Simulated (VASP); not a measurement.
# CuO (C2/c) in VASP: notebook

The runs below take CuO through relaxation of cell and atoms, with PBEsol.

Program: VASP 6.6.1. These are calculated values, not measurements. Logs are shortened: lines on timing, memory, paths and dates and some standing lists are left out, and cuts for length are marked.

### 1 The structure

Symmetry: C2/c, No. 15, monoclinic system. Conventional cell: a = 4.684 Å, b = 3.423 Å, c = 5.129 Å, α = 90.00°, β = 99.54°, γ = 90.00°. Cu (site symmetry -1) has 4 O at 1.95 to 1.96 Å as nearest neighbours. O (site symmetry 2) is surrounded by 4 Cu at 1.95 to 1.96 Å.

### 2 Relaxation of cell and atoms, PBEsol

Contents of INCAR:

```
PREC = Accurate
ENCUT = 600
EDIFF = 1E-6
ISMEAR = 1
SIGMA = 0.1
LREAL = F
LASPH = T
NELM = 80
ALGO = Normal
ISIF = 3
LWAVE = F
LCHARG = F
GGA = PS
IBRION = 2
NSW = 90
EDIFFG = -0.01
KPAR = 2
```

Contents of KPOINTS:

```
regular mesh
0
Gamma
  14 14 8
```

Contents of POSCAR:

```
CuO
1.0
    2.3418500000     -1.7113000000      0.0000000000
    2.3418500000      1.7113000000      0.0000000000
   -0.8500274300      0.0000000000      5.0578693900
Cu O
2 2
Direct
    0.0000000000      0.5000000000      0.0000000000
    0.5000000000      0.0000000000      0.5000000000
    0.5816000000      0.4184000000      0.2500000000
    0.4184000000      0.5816000000      0.7500000000
```

Potentials or basis: VASP PAW PBE potentials, release 64 (Cu, O).

Launch:

```sh
cat potpaw_PBE.64/Cu/POTCAR potpaw_PBE.64/O/POTCAR > POTCAR
mpirun -np 2 vasp_std > vasp.out
```

OUTCAR:

```text
PREC = Accurate
   ENCUT = 600
   EDIFF = 1E-6
   ISMEAR = 1
   LREAL = F
   LASPH = T
   NELM = 80
   ISIF = 3
   GGA = PS
   IBRION = 2
   NSW = 90
   EDIFFG = -0.01

 ion  position               nearest neighbor table
   1  0.000  0.500  0.000-   3 1.95   4 1.95   4 1.96   3 1.96
   2  0.500  0.000  0.500-   4 1.95   3 1.95   4 1.96   3 1.96
   3  0.582  0.418  0.250-   2 1.95   1 1.95   2 1.96   1 1.96
   4  0.418  0.582  0.750-   1 1.95   2 1.95   2 1.96   1 1.96

  LATTYP: Found a base centered monoclinic cell.
 ALAT       =     4.6837000000
 B/A-ratio  =     0.7307470589
 C/A-ratio  =     1.0950317048
 COS(beta)  =    -0.1657361236

  Lattice vectors:

 A1 = (   2.3418500000,  -1.7113000000,   0.0000000000)
 A2 = (   2.3418500000,   1.7113000000,   0.0000000000)
 A3 = (  -0.8500274300,   0.0000000000,   5.0578693900)

Analysis of symmetry for initial positions (statically):
=====================================================================
 Subroutine PRICEL returns:
 Original cell was already a primitive cell.

 Routine SETGRP: Setting up the symmetry group for a
 base centered monoclinic supercell.

 Subroutine GETGRP returns: Found  4 space group operations
 (whereof  2 operations were pure point group operations)
 out of a pool of  4 trial point group operations.

The static configuration has the point symmetry S_2 .
 The point group associated with its full space group is C_2h.

Analysis of symmetry for dynamics (positions and initial velocities):
=====================================================================
 Subroutine PRICEL returns:
 Original cell was already a primitive cell.

 Routine SETGRP: Setting up the symmetry group for a
 base centered monoclinic supercell.

 Subroutine GETGRP returns: Found  4 space group operations
 (whereof  2 operations were pure point group operations)
 out of a pool of  4 trial point group operations.

The dynamic configuration has the point symmetry S_2 .
 The point group associated with its full space group is C_2h.

 Subroutine INISYM returns: Found  4 space group operations
 (whereof  2 operations are pure point group operations),
 and found     1 'primitive' translations

[... 118 lines left out ...]
     AMIX_MAG =   1.60;   BMIX_MAG =  1.00
  volume/ion in A,a.u.               =      10.13        68.39
  Fermi-wavevector in a.u.,A,eV,Ry     =   1.543856  2.917465 32.429379  2.383492
  Thomas-Fermi vector in A             =   2.649460
   LORBIT       =      0    0 simple, 1 ext, 2 COOP (PROOUT), +10 PAW based schemes
   GGA     = PS    functional components
   LHFCALC =     F    Hartree Fock is set to
   AEXX    =    0.0000 exact exchange contribution
   IVDW    =     0    specifies the selected vdW correction
   LEPSILON=     F    determine dielectric tensor
   LRPA    =     F    only Hartree local field effects (RPA)
 conjugate gradient relaxation of ions
 non-spin polarized calculation
 Methfessel and Paxton  Order N= 1 SIGMA  =   0.10
  energy-cutoff  :      600.00
  volume of cell :       40.54
 maximum number of plane-waves:      1366
   NGX = 11   NGY = 11   NGZ = 21

--------------------------------------- Ionic step        1  -------------------------------------------

 number of electron      33.9999983 magnetization

 Free energy of the ion-electron system (eV)
  ---------------------------------------------------
  ext. energy  EPLUGINS =         0.00000000
  ---------------------------------------------------
  free energy    TOTEN  =       -21.34698226 eV

  energy without entropy =      -21.34661166  energy(sigma->0) =      -21.34685873

------------------------ aborting loop because EDIFF is reached ----------------------------------------

  FORCE on cell =-STRESS in cart. coord.  units (eV):
  Direction    XX          YY          ZZ          XY          YZ          ZX
  --------------------------------------------------------------------------------------
  -------------------------------------------------------------------------------------
  Total       -0.6700857     -0.0071697     -1.0008873      0.0000000      0.0000000     -0.1394992
  in kB      -26.4824479     -0.2833539    -39.5560526      0.0000000      0.0000000     -5.5131463
  external PRESSURE =     -22.1072848 kB  Pullay stress =       0.0000000 kB
[... 95 lines left out ...]
  FREE ENERGIE OF THE ION-ELECTRON SYSTEM (eV)
  ---------------------------------------------------
  free  energy   TOTEN  =       -21.3594090747 eV

  energy  without entropy=      -21.3590856627  energy(sigma->0) =      -21.35930127

[... ionic steps 4 to 27 ...]

--------------------------------------- Ionic step       28  -------------------------------------------

 number of electron      33.9999972 magnetization

------------------------ aborting loop because EDIFF is reached ----------------------------------------
[... 71 lines left out ...]
--------------------------------------- Ionic step       30  -------------------------------------------

 number of electron      33.9999971 magnetization

 Free energy of the ion-electron system (eV)
  ---------------------------------------------------
  ext. energy  EPLUGINS =         0.00000000
  ---------------------------------------------------
  free energy    TOTEN  =       -21.47209086 eV

  energy without entropy =      -21.47062497  energy(sigma->0) =      -21.47160223

 E-fermi :   5.2055     XC(G=0): -11.8045

 val. band max:        5.2054746834   @ k =  -0.3571   0.0000   0.1250
 cond. band min:       5.2056209224   @ k =  -0.2857   0.1429   0.5000
 fundamental gap:      0.0001462390
 Fermi energy:         5.2055000148

 k-point     1 :       0.0000    0.0000    0.0000
  band No.  band energies     occupation
      1     -14.8544      2.00000
      2     -13.4413      2.00000
      3      -3.3322      2.00000
      4      -0.5411      2.00000
      5      -0.4291      2.00000
      6       1.2575      2.00000
[... 565 lines left out ...]
     20      10.7253      0.00000
     21      14.0103      0.00000

 [... further k-points ...]

------------------------ aborting loop because EDIFF is reached ----------------------------------------

  FORCE on cell =-STRESS in cart. coord.  units (eV):
  Direction    XX          YY          ZZ          XY          YZ          ZX
  --------------------------------------------------------------------------------------
  -------------------------------------------------------------------------------------
  Total       -0.0118717      0.0066922     -0.0206361      0.0000000      0.0000000     -0.0224346
  in kB       -0.4455748      0.2511768     -0.7745248      0.0000000      0.0000000     -0.8420283
  external PRESSURE =      -0.3229743 kB  Pullay stress =       0.0000000 kB
[... 19 lines left out ...]
  FREE ENERGIE OF THE ION-ELECTRON SYSTEM (eV)
  ---------------------------------------------------
  free  energy   TOTEN  =       -21.4720908604 eV

  energy  without entropy=      -21.4706249663  energy(sigma->0) =      -21.47160223

 reached required accuracy - stopping structural energy minimisation
```

Run time: 25 min. Hardware: 2 MPI ranks of Intel Xeon Platinum 8559C (Emerald Rapids), shared host; peak memory 0.49 GiB.

What came out:

| Item | Value |
| --- | --- |
| Free energy | -21.4721 eV |
| Relaxed volume | 10.67 Å³/atom |
| Relaxed cell | a = 2.893 Å, b = 2.893 Å, c = 5.109 Å, α = 89.96°, β = 89.96°, γ = 87.00° |
| Space group after relaxing (to 0.05 Å) | Cccm (No. 66) |
| Energy gained by relaxing | 31.3 meV/atom |
| Ionic steps | 30 |
| Pressure after relaxing | 0.0 GPa |
| Largest force after relaxing | 0.005 eV/Å |
| Band gap on the k mesh | none (metal or under the smearing width) |

Forces in eV/Å, atoms in the order of the input:
```
Cu   0.000  0.000  0.000
Cu   0.000  0.000  0.000
O    0.000  0.005  0.000
O    0.000 -0.005  0.000
```

Step by step:
```tsv
step	energy change (eV)	largest force (eV/Å)	pressure (GPa)	volume (Å³)
1	0.0000	0.3259	-2.21	40.54
2	-0.0122	0.1616	2.48	39.72
3	-0.0124	0.1838	1.79	39.83
4	-0.0230	0.1106	1.30	40.11
5	-0.0328	0.0821	0.36	40.77
6	-0.0419	0.0588	-0.24	41.06
7	-0.0627	0.0015	-1.78	41.93
8	-0.0760	0.0555	-4.59	43.55
9	-0.0758	0.0385	-3.62	43.01
10	-0.0862	0.0338	-2.72	42.89
11	-0.1007	0.0322	-0.56	42.60
12	-0.0943	0.0638	4.05	41.94
13	-0.1039	0.0343	1.30	42.36
14	-0.1097	0.0520	0.75	42.50
15	-0.1175	0.0905	-0.79	42.89
16	-0.1194	0.0611	-0.13	42.69
17	-0.1199	0.0452	0.24	42.59
18	-0.1199	0.0374	0.45	42.53
19	-0.1205	0.0236	-0.08	42.62
20	-0.1205	0.0162	-0.22	42.67
21	-0.1211	0.0123	-0.24	42.64
22	-0.1224	0.0015	0.22	42.57
23	-0.1230	0.0230	0.73	42.41
24	-0.1234	0.0207	0.43	42.46
25	-0.1241	0.0123	0.08	42.59
26	-0.1233	0.0001	-1.05	42.86
27	-0.1241	0.0081	-0.21	42.66
28	-0.1245	0.0039	-0.14	42.65
29	-0.1250	0.0083	0.29	42.62
30	-0.1251	0.0052	-0.03	42.69
```

Final structure:
```
CELL_PARAMETERS angstrom
2.09184 -1.99115 0.16250
2.09184 1.99115 0.16250
-0.39046 0.00000 5.09405
ATOMIC_POSITIONS crystal
Cu 0.00000 0.50000 0.00000
Cu 0.50000 0.00000 0.50000
O 0.49990 0.50010 0.25000
O 0.50010 0.49990 0.75000
```

Caveat: the PAW data sets were made with another functional, which shifts forces and pressure a little; the run has no spin polarisation; semilocal functionals often make such compounds metallic where correlation or magnetic order opens a gap, which also shifts bond lengths. With open d or f shells a metallic result of PBEsol can be an artefact of self-interaction; +U or a hybrid may open a gap.

### 3 Relaxation of cell and atoms, PBEsol

This run uses another cell than the first one, of 10.67 Å³/atom, 1.053 times its volume.

Edit INCAR of step 2 so:

```diff
@@ -2,3 +2,3 @@
 ENCUT = 600
-EDIFF = 1E-6
+EDIFF = 1E-7
 ISMEAR = 1
@@ -15,3 +15,3 @@
 NSW = 90
-EDIFFG = -0.01
+EDIFFG = -0.005
 KPAR = 2
```

KPOINTS is that of step 2.

Contents of POSCAR:

```
CuO                                     
1.0
    2.0918410348     -1.9911451174      0.1624998545
    2.0918410348      1.9911451174      0.1624998545
   -0.3904575932      0.0000000000      5.0940461735
  Cu              O             
     2     2
Direct
     1.0000000000000000    0.5000000000000000    0.0000000000000000
     0.5000000000000000    0.0000000000000000    0.5000000000000000
     0.4999003959206853    0.5000996040793146    0.2500000000000000
     0.5000996040793146    0.4999003959206853    0.7500000000000000
```

Potentials or basis: VASP PAW PBE potentials, release 64 (Cu, O).

Launch:

```sh
cat potpaw_PBE.64/Cu/POTCAR potpaw_PBE.64/O/POTCAR > POTCAR
mpirun -np 2 vasp_std > vasp.out
```

Run time: 10 min. Hardware: 2 MPI ranks of Intel Xeon Platinum 8559C (Emerald Rapids), shared host; peak memory 0.49 GiB.

Results (log left out):

* Free energy: -21.4807 eV
* Relaxed volume: 10.70 Å³/atom
* Relaxed cell: a = 2.897 Å, b = 2.897 Å, c = 5.101 Å, α = 90.00°, β = 90.00°, γ = 90.41°
* Space group after relaxing (to 0.05 Å): P4_2/mmc (No. 131)
* Energy gained by relaxing: 0.6 meV/atom
* Ionic steps: 13
* Pressure after relaxing: 0.0 GPa
* Band gap on the k mesh: none (metal or under the smearing width)

Forces in eV/Å, atoms in the order of the input:
```
Cu   0.000  0.000  0.000
Cu   0.000  0.000  0.000
O    0.000 -0.003  0.000
O    0.000  0.003  0.000
```

Step by step:
| step | energy change (eV) | largest force (eV/Å) | pressure (GPa) | volume (Å³) |
| --- | --- | --- | --- | --- |
| 1 | 0.0000 | 0.0044 | 0.15 | 42.69 |
| 2 | -0.0002 | 0.0012 | -0.05 | 42.75 |
| 3 | -0.0004 | 0.0040 | -0.39 | 42.86 |
| 4 | -0.0005 | 0.0049 | -0.37 | 42.85 |
| 5 | -0.0008 | 0.0072 | -0.19 | 42.83 |
| 6 | -0.0011 | 0.0121 | 0.12 | 42.80 |
| 7 | -0.0013 | 0.0093 | 0.05 | 42.81 |
| 8 | -0.0018 | 0.0019 | -0.09 | 42.86 |
| 9 | -0.0022 | 0.0133 | -0.41 | 42.94 |
| 10 | -0.0024 | 0.0128 | -0.19 | 42.87 |
| 11 | -0.0024 | 0.0123 | 0.01 | 42.82 |
| 12 | -0.0024 | 0.0066 | -0.02 | 42.82 |
| 13 | -0.0025 | 0.0027 | -0.01 | 42.82 |

Final structure:
```cif
data_structure
_symmetry_space_group_name_H-M 'P 1'
_symmetry_Int_Tables_number 1
_cell_length_a 2.8972
_cell_length_b 2.8972
_cell_length_c 5.1013
_cell_angle_alpha 89.999
_cell_angle_beta 89.999
_cell_angle_gamma 90.406
_cell_volume 42.82
loop_
_atom_site_label
_atom_site_type_symbol
_atom_site_fract_x
_atom_site_fract_y
_atom_site_fract_z
_atom_site_occupancy
Cu1 Cu 0.00000 0.50000 0.00000 1
Cu2 Cu 0.50000 0.00000 0.50000 1
O1 O 0.49992 0.50008 0.25000 1
O2 O 0.50008 0.49992 0.75000 1
```

Levels at points of the mesh, in eV from the Fermi level:
```csv
k point,band 14,band 15,band 16,band 17,band 18,band 19,band 20,band 21
"(0.00, 0.00, 0.00)",-2.48,-2.39,-2.00,0.68,0.69,1.44,6.00,7.39
"(0.50, 0.00, 0.00)",-1.98,-1.64,-1.57,0.22,0.46,3.51,5.93,6.53
"(0.50, 0.50, 0.00)",-2.44,-1.66,-1.24,-1.23,1.16,1.89,7.13,10.00
"(0.00, 0.00, 0.50)",-2.39,-1.62,-1.62,0.08,0.08,3.50,3.50,11.68
"(0.50, 0.00, 0.50)",-2.45,-2.11,-1.89,-0.15,0.69,4.19,5.94,8.21
"(0.50, 0.50, 0.50)",-2.01,-1.47,-1.47,-0.52,-0.52,3.83,3.83,10.77
```

Caveat: the PAW data sets were made with another functional, which shifts forces and pressure a little; the run has no spin polarisation; semilocal functionals often make such compounds metallic where correlation or magnetic order opens a gap, which also shifts bond lengths. Zero-point motion and thermal expansion aren't in these numbers.
